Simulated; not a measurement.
Superlattices of relaxed bulk CoSi2 (Fm-3m, 12.83 Å³/atom, gap on the mesh 0.00 eV) and Si2Ni in the same structure; m/n counts planes of the exchanged element, first for CoSi2. Cell and atoms are relaxed, and the formation energy counts from both relaxed end members.

Theory: DFT PBE, scalar-relativistic, plane waves, PAW.

Cutoff 420 eV, Gaussian smearing of 0.10 eV, energies at zero smearing, symmetry of each start kept, no spin polarisation.

```csv
start,atoms,k mesh,formation energy (meV/atom),volume (Å³/atom)
2/1 along [001],9,10×10×10,-28.7,12.94
2/4 along [111],18,12×12×2,-17.7,13.17
5/1 along [001],18,10×10×4,-14.0,12.89
```

Zero in every row: gap on the mesh (eV).

Small energy differences in metals hang on the k mesh (about 10 mJ/m² or 1 to 2 meV/atom on the mesh of the relaxation).

Cost: 3 runs of about 21 core-minutes in all, on Arm Neoverse V1 (shared hosts).